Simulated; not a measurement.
# CuO (Tenorite) (Cc): a series of runs

The runs below take CuO (Tenorite) through single point, equation of state, with PBEsol.

All numbers are computed with an electronic-structure code; they aren't measurements. Logs are shortened: lines on timing, memory, paths and dates and some standing lists are left out, and cuts for length are marked.

## Step 1: The structure

The structure is monoclinic, space group Cc (No. 9). Conventional cell: a = 4.689 Å, b = 3.427 Å, c = 5.132 Å, α = 90.00°, β = 99.65°, γ = 90.00°. Cu (site symmetry 1) is surrounded by 4 O at 1.91 to 2.02 Å. Around O (site symmetry 1) lie 4 Cu at 1.91 to 2.02 Å.

## Step 2: Single point, PBEsol, 9.55 Å³/atom (volume scaled by 0.94)

File input.yaml:

```yaml
crystal:
  lattice:
    - [2.2967865698, -1.6784228387, 0.0]
    - [2.2967865698, 1.6784228387, 0.0]
    - [-0.8429870921, 0.0, 4.9561536082]
  atoms:
    - { symbol: Cu, position: [0.4968, 0.0032, 0.5] }
    - { symbol: Cu, position: [0.0032, 0.4968, 0.0] }
    - { symbol: O, position: [0.4056, 0.5714, 0.7537] }
    - { symbol: O, position: [0.5714, 0.4056, 0.2537] }
kpoints:
  mp_grid: { grid: [10, 10, 5] }
scf:
  occupations: { method: fermi_dirac, width: 0.05 }
hamiltonian:
  xc: pbesol
  pseudopotentials: { kind: all_electron, lapw: { basis_error: 0.002 } }
output:
  forces: true
  stress: true
  eigenvalues: true
```

Potentials or basis: all-electron LAPW, scalar-relativistic.

On the command line:

```
$ dft run input.yaml --threads 2 --pin off --max-ram 6144MiB --backend cpu --events-out ev --progress --plain --runs-dir out
```

Log:

```text
Warning: RAYON_NUM_THREADS=2 ignored (pool sized by the plan → 2); use --threads N
LAPW: plane waves up to 10.814 Å⁻¹, error target 2.0e-3 eV per atom; small_component_spin mean_spin; O in spheres of 0.834 Å, 8 of its electrons in bands, Dirac shells []; Cu in spheres of 1.035 Å, 19 of its electrons in bands, Dirac shells [] (how accurate: hamiltonian.pseudopotentials.lapw.basis_error, Limitations)
Engine: dft, x86_64-unknown-linux-gnu
Pseudopotentials: kind: all_electron
Pseudopotential: Cu, LAPW, valence charge 19, lapw/all_electron/scalar/gaussian/Cu, Koelling and Harmon's equation, gaussian nucleus
Pseudopotential: O, LAPW, valence charge 8, lapw/all_electron/scalar/gaussian/O, Koelling and Harmon's equation, gaussian nucleus
Functional definition: PBEsol
  exchange = pbesol_x
  correlation = pbesol_c
Crystal: 4 atoms, lattice volume = 38.212 Å³
Basis set: ecut = 445.57978142331785 eV, 817 PW (Γ), exchange–correlation at level 2
Bands: 33, of which v1, the nominal top of the filled ones, is band 27 counted from 1 (26 counted from 0)
Symmetry: 2 space group operations
Space group: Cc (ITA 9), of the structure as read, at distance tolerance 3.4e-5 Å
k-points: 141 of 500 (time reversal used)
Non-local potential: Cu, projectors of the file, none
Non-local potential: O, projectors of the file, none
Initial density: superposition of atomic densities (chi_scale 0.1, normalization cell, long waves kept (reshape's long-wave potential 0.00 eV rms))
Initial wavefunctions: plane waves of lowest kinetic energy (no species holds an atomic orbital)
Functional: x = pbesol(κ = 0.804, μ = 0.12345679012345678), c = pbesol(β = 0.046)
iter 1 solved again at ethr=2.20e-2 eV; its pass at ethr=1.00e-1 eV (dr2=1.19e1 eV) is discarded
SCF iter   1: F=—  HF=-94082.414809 eV  |F-HF|=—  |Δ(HF+E_count)|=         —  Δρ=1.71e-1  dr2=1.19e1  ethr=2.20e-2  ⟨swp⟩=2.0  Hψ=30334  notcnv=0
preconditioner: auto → Kerker (q_TF=auto, 2.890 Å⁻¹)  [metal: Δε(μ)=0.007 eV  Ē_g=12.342 eV  σ=0.050 eV  W_gap=0.04  n_scr=20 (ndim 8)  ℏωp=35.0 eV  f_vac=0.000  D(μ)=3.64/eV (n_scr^D=42)]
SCF iter   2: F=—  HF=-94082.370757 eV  |F-HF|=—  |Δ(HF+E_count)|=   4.41e-2  Δρ=8.74e-2  dr2=2.32e0  ethr=2.20e-2  ⟨swp⟩=2.9  Hψ=14243  notcnv=0
SCF iter   3: F=—  HF=-94076.673654 eV  |F-HF|=—  |Δ(HF+E_count)|=    5.70e0  Δρ=3.68e-2  dr2=6.54e-1  ethr=4.30e-3  ⟨swp⟩=3.0  Hψ=15359  notcnv=0
SCF iter   4: F=—  HF=-94076.509883 eV  |F-HF|=—  |Δ(HF+E_count)|=         —  Δρ=1.59e-2  dr2=1.26e-1  ethr=1.21e-3  ⟨swp⟩=2.0  Hψ=14234  notcnv=0
the basis was enlarged: its passes take 429.0 KiB over the memory plan, 2 of 2 planned eigensolver slots
iter 5 solved again at ethr=1.05e-5 eV; its pass at ethr=2.34e-4 eV (dr2=5.67e-3 eV) is discarded
SCF iter   5: F=—  HF=-94076.486710 eV  |F-HF|=—  |Δ(HF+E_count)|=   2.32e-2  Δρ=4.40e-3  dr2=5.66e-3  ethr=1.05e-5  ⟨swp⟩=2.0  Hψ=23718  notcnv=0
SCF iter   6: F=—  HF=-94076.485226 eV  |F-HF|=—  |Δ(HF+E_count)|=   1.48e-3  Δρ=1.56e-3  dr2=5.48e-4  ethr=1.05e-5  ⟨swp⟩=2.0  Hψ=13479  notcnv=0
SCF iter   7: F=—  HF=-94076.485182 eV  |F-HF|=—  |Δ(HF+E_count)|=   4.48e-5  Δρ=5.03e-4  dr2=1.18e-4  ethr=1.01e-6  ⟨swp⟩=2.0  Hψ=13479  notcnv=0
SCF iter   8: F=—  HF=-94076.485172 eV  |F-HF|=—  |Δ(HF+E_count)|=   9.28e-6  Δρ=1.55e-4  dr2=1.02e-5  ethr=2.18e-7  ⟨swp⟩=2.0  Hψ=13479  notcnv=0
SCF iter   9: F=—  HF=-94076.485172 eV  |F-HF|=—  |Δ(HF+E_count)|=   5.06e-7  Δρ=6.12e-5  dr2=1.59e-6  ethr=1.89e-8  ⟨swp⟩=2.0  Hψ=13481  notcnv=0
SCF iter  10: F=-94076.485171 eV  HF=-94076.485171 eV  |F-HF|=7.44e-8  |Δ(HF+E_count)|=   4.14e-7  Δρ=1.19e-5  dr2=5.45e-8  ethr=2.94e-9  ⟨swp⟩=2.0  Hψ=13479  notcnv=0
SCF 1 converged in 10 iterations: F = -94076.485171 eV  dr2 = 5.45e-8
SCF converged after 10 iterations
Free energy (F): -94076.485171 eV
Harris-Foulkes:  -94076.485171 eV  (|F-HF|=7.44e-8)
Internal energy: -94076.466958 eV  (E = F + TS)
E sigma→0 (E₀):  -94076.476065 eV
Entropy (-TS):   -0.018213 eV (-4.553 meV/atom)
Fermi energy:    13.251812 eV
--- Per-component energies (eV) ---
  E_band       = -2782.320944
  E_kinetic    = 95611.663050
  E_xc         = -4057.301677
  E_electrostatic = -185630.828331  (all electrons and nuclei)
  E_smearing   = -0.018213  (= −TS)
  E_closure    = 0.000000  (closes the sum)
  E_atoms      = -94055.158867  (free atoms, spherical and without spin; not in F)
  Σ components = -94076.485171   (vs F -94076.485171, Δ=0.00e0)
  Basis errors (estimates in eV, not in F): energy 8.8e-4 per atom: plane waves 7.9e-4 (4.7e-4 summed), levels above the bands 1.1e-110, relativity 1.6e-7, radial functions 8.4e-5, core shells 2.1e-8; eigenvalues (radial functions only) 1.4e-5; not estimated: angular momenta, meshes, grids; target (lapw.basis_error) 2.0e-3; muffin-tin radii O 0.834 Å, Cu 1.035 Å
--- Forces (eV/Å), atoms counted from 1 ---
  atom   1  Cu    -0.75070386    -0.43351551     0.29719594
  atom   2  Cu    -0.75070386     0.43351551     0.29719594
  atom   3  O      0.75070666    -0.20285964    -0.29719015
  atom   4  O      0.75070666     0.20285964    -0.29719015
  max |Σ_I F_I| component: 1.16e-5 eV/Å
--- Stress (GPa, compression-positive) ---
        9.729938      -0.000000      -2.958345
       -0.000000       9.080464      -0.000000
       -2.958345      -0.000000      10.113241
  P = ⅓ Tr σ = 9.6412 GPa (96.412 kbar)
--- Band table (eV; the first three rows and the last of 141) ---
  k-point 0: bands = ["-491.8401", "-491.8401", "-99.2253", "-99.2243", "-56.9029", "-56.9026", "-56.8758", "-56.8634", "-56.4936", "-56.4929", "-7.2562", "-5.7222", "4.3593", "7.1748", "7.5572", "9.5132", "9.6116", "9.6789", "9.8759", "10.2142", "10.2906", "10.4834", "10.7100", "10.8448", "10.9302", "11.4867", "13.4752", "14.2331", "15.0915", "19.1680", "21.6703", "26.6739", "29.0622"]
  k-point 1: bands = ["-491.8401", "-491.8401", "-99.2252", "-99.2244", "-56.9028", "-56.9026", "-56.8747", "-56.8646", "-56.4935", "-56.4930", "-7.1349", "-5.9027", "4.7732", "7.2671", "7.5826", "8.8454", "9.2522", "9.3430", "9.9787", "10.1474", "10.4991", "10.5572", "10.7786", "10.9837", "11.2429", "11.3709", "13.4290", "14.0702", "15.6269", "18.7180", "22.4188", "26.6987", "28.5307"]
  k-point 2: bands = ["-491.8401", "-491.8401", "-99.2249", "-99.2246", "-56.9027", "-56.9026", "-56.8716", "-56.8677", "-56.4934", "-56.4931", "-6.7976", "-6.3322", "5.8726", "7.2625", "7.5061", "7.7899", "8.8109", "8.8531", "10.1564", "10.2492", "10.6031", "10.6555", "10.7434", "10.9724", "11.5033", "11.6362", "13.3871", "13.6774", "16.7291", "17.8210", "24.0686", "25.9656", "27.5734"]
  k-point 140: bands = ["-491.8401", "-491.8401", "-99.2229", "-99.2228", "-56.9214", "-56.9198", "-56.8693", "-56.8669", "-56.5048", "-56.5036", "-5.6445", "-5.5324", "5.7665", "6.3089", "7.0200", "7.1226", "7.5822", "7.9875", "10.1118", "10.4433", "10.8232", "10.8489", "11.3510", "11.3724", "11.8030", "11.9159", "12.5421", "13.2260", "17.6630", "18.9020", "22.0732", "22.8649", "26.1494"]
```

Run time: 1.7 min. Hardware: 2 threads of AMD EPYC 7R43 (Zen 3), shared host; peak memory 0.73 GiB.

Results:

| Property | Result |
| --- | --- |
| Free energy | -94076.4852 eV |
| Pressure | 9.6 GPa |
| Largest force | 0.916 eV/Å |
| Band gap on the k mesh | none (metal or under the smearing width) |

Caveat: the run has no spin polarisation; semilocal functionals often make such compounds metallic where correlation or magnetic order opens a gap, which also shifts bond lengths.

## Step 3: Single point, PBEsol, 9.76 Å³/atom (volume scaled by 0.96)

Edit input.yaml of step 2 so:

```diff
@@ -2,5 +2,5 @@
   lattice:
-    - [2.2967865698, -1.6784228387, 0.0]
-    - [2.2967865698, 1.6784228387, 0.0]
-    - [-0.8429870921, 0.0, 4.9561536082]
+    - [2.312961656, -1.6902431073, 0.0]
+    - [2.312961656, 1.6902431073, 0.0]
+    - [-0.8489238166, 0.0, 4.9910572484]
   atoms:
```

Potentials or basis: all-electron LAPW, scalar-relativistic.

On the command line:

```
$ dft run input.yaml --threads 2 --pin off --max-ram 6144MiB --backend cpu --events-out ev --progress --plain --runs-dir out
```

Wall time 1.7 min (2 threads of AMD EPYC 7R43 (Zen 3), shared host); peak memory 0.74 GiB.

It converged, with:

| Item | Value |
| --- | --- |
| Free energy | -94076.5222 eV |
| Pressure | 5.0 GPa |
| Largest force | 0.845 eV/Å |
| Band gap on the k mesh | none (metal or under the smearing width) |

Caveat: the run has no spin polarisation; semilocal functionals often make such compounds metallic where correlation or magnetic order opens a gap, which also shifts bond lengths.

## Step 4: Single point, PBEsol, 9.96 Å³/atom (volume scaled by 0.98)

Edit input.yaml of step 3 so:

```diff
@@ -2,5 +2,5 @@
   lattice:
-    - [2.312961656, -1.6902431073, 0.0]
-    - [2.312961656, 1.6902431073, 0.0]
-    - [-0.8489238166, 0.0, 4.9910572484]
+    - [2.3289136198, -1.7019003246, 0.0]
+    - [2.3289136198, 1.7019003246, 0.0]
+    - [-0.8547786486, 0.0, 5.0254794206]
   atoms:
```

On the command line:

```
$ dft run input.yaml --threads 2 --pin off --max-ram 6144MiB --backend cpu --events-out ev --progress --plain --runs-dir out
```

Run time: 1.8 min. Hardware: 2 threads of AMD EPYC 7R43 (Zen 3), shared host; peak memory 0.73 GiB.

The run converged. Its results:

```
Free energy            : -94076.5371 eV
Pressure               : 0.9 GPa
Largest force          : 0.779 eV/Å
Band gap on the k mesh : none (metal or under the smearing width)
```

Caveat: the run has no spin polarisation; semilocal functionals often make such compounds metallic where correlation or magnetic order opens a gap, which also shifts bond lengths.

## Step 5: Single point, PBEsol, 10.16 Å³/atom

Edit input.yaml of step 4 so:

```diff
@@ -2,5 +2,5 @@
   lattice:
-    - [2.3289136198, -1.7019003246, 0.0]
-    - [2.3289136198, 1.7019003246, 0.0]
-    - [-0.8547786486, 0.0, 5.0254794206]
+    - [2.34465, -1.7134, 0.0]
+    - [2.34465, 1.7134, 0.0]
+    - [-0.8605543552, 0.0, 5.0594363927]
   atoms:
```

On the command line:

```
$ dft run input.yaml --threads 2 --pin off --max-ram 6144MiB --backend cpu --events-out ev --progress --plain --runs-dir out
```

It took 1.8 min on 2 threads of AMD EPYC 7R43 (Zen 3), shared host; peak memory 0.73 GiB.

The run converged. Its results:

```yaml
Free_energy: -94076.5323 eV
Pressure: -2.7 GPa
Largest_force: 0.757 eV/Å
Band_gap_on_the_k_mesh: none (metal or under the smearing width)
```

Caveat: the run has no spin polarisation; semilocal functionals often make such compounds metallic where correlation or magnetic order opens a gap, which also shifts bond lengths.

## Step 6: Single point, PBEsol, 10.37 Å³/atom (volume scaled by 1.02)

Edit input.yaml of step 5 so:

```diff
@@ -2,5 +2,5 @@
   lattice:
-    - [2.34465, -1.7134, 0.0]
-    - [2.34465, 1.7134, 0.0]
-    - [-0.8605543552, 0.0, 5.0594363927]
+    - [2.360177936, -1.7247473506, 0.0]
+    - [2.360177936, 1.7247473506, 0.0]
+    - [-0.8662535568, 0.0, 5.0929435705]
   atoms:
```

Potentials or basis: all-electron LAPW, scalar-relativistic.

On the command line:

```
$ dft run input.yaml --threads 2 --pin off --max-ram 6144MiB --backend cpu --events-out ev --progress --plain --runs-dir out
```

It took 1.8 min on 2 threads of AMD EPYC 7R43 (Zen 3), shared host; peak memory 0.71 GiB.

Results (log left out):

| Item | Value |
| --- | --- |
| Free energy | -94076.5100 eV |
| Pressure | -6.0 GPa |
| Largest force | 0.749 eV/Å |
| Band gap on the k mesh | none (metal or under the smearing width) |

Caveat: the run has no spin polarisation; semilocal functionals often make such compounds metallic where correlation or magnetic order opens a gap, which also shifts bond lengths.

## Step 7: Single point, PBEsol, 10.57 Å³/atom (volume scaled by 1.04)

Edit input.yaml of step 6 so:

```diff
@@ -2,5 +2,5 @@
   lattice:
-    - [2.360177936, -1.7247473506, 0.0]
-    - [2.360177936, 1.7247473506, 0.0]
-    - [-0.8662535568, 0.0, 5.0929435705]
+    - [2.3755041962, -1.7359473225, 0.0]
+    - [2.3755041962, 1.7359473225, 0.0]
+    - [-0.8718787375, 0.0, 5.1260155593]
   atoms:
```

On the command line:

```
$ dft run input.yaml --threads 2 --pin off --max-ram 6144MiB --backend cpu --events-out ev --progress --plain --runs-dir out
```

It took 1.8 min on 2 threads of AMD EPYC 7R43 (Zen 3), shared host; peak memory 0.73 GiB.

The run converged. Its results:

```yaml
Free_energy: -94076.4721 eV
Pressure: -8.9 GPa
Largest_force: 0.747 eV/Å
Band_gap_on_the_k_mesh: none (metal or under the smearing width)
```

Caveat: the run has no spin polarisation; semilocal functionals often make such compounds metallic where correlation or magnetic order opens a gap, which also shifts bond lengths.

## Step 8: Single point, PBEsol, 10.77 Å³/atom (volume scaled by 1.06)

Edit input.yaml of step 7 so:

```diff
@@ -2,5 +2,5 @@
   lattice:
-    - [2.3755041962, -1.7359473225, 0.0]
-    - [2.3755041962, 1.7359473225, 0.0]
-    - [-0.8718787375, 0.0, 5.1260155593]
+    - [2.3906352041, -1.7470046099, 0.0]
+    - [2.3906352041, 1.7470046099, 0.0]
+    - [-0.877432255, 0.0, 5.1586662202]
   atoms:
```

On the command line:

```
$ dft run input.yaml --threads 2 --pin off --max-ram 6144MiB --backend cpu --events-out ev --progress --plain --runs-dir out
```

Run time: 2 min. Hardware: 2 threads of AMD EPYC 7R43 (Zen 3), shared host; peak memory 0.75 GiB.

Results (log left out):

| Property | Result |
| --- | --- |
| Free energy | -94076.4202 eV |
| Pressure | -11.5 GPa |
| Largest force | 0.750 eV/Å |
| Band gap on the k mesh | none (metal or under the smearing width) |

Caveat: the run has no spin polarisation; semilocal functionals often make such compounds metallic where correlation or magnetic order opens a gap, which also shifts bond lengths.

## Step 9: Equation of state, PBEsol

Potentials or basis: all-electron LAPW, scalar-relativistic.

This step only gathers the single runs of the series.

Results:

```
Equilibrium volume                        : 10.01 Å³/atom
Bulk modulus at fixed shape and positions : 185 GPa
Pressure derivative of the bulk modulus   : 4.7
```

Energy against volume, from the lowest point:
```
volume (Å³/atom)  energy (meV/atom)
           9.553              12.97
           9.756               3.73
           9.959               0.00
          10.163               1.19
          10.366               6.77
          10.569              16.25
          10.772              29.21
```

Caveat: the cell was scaled at fixed shape and fractional positions, which overstates the stiffness of a crystal with free parameters, most of all of layers and chains; the run has no spin polarisation.
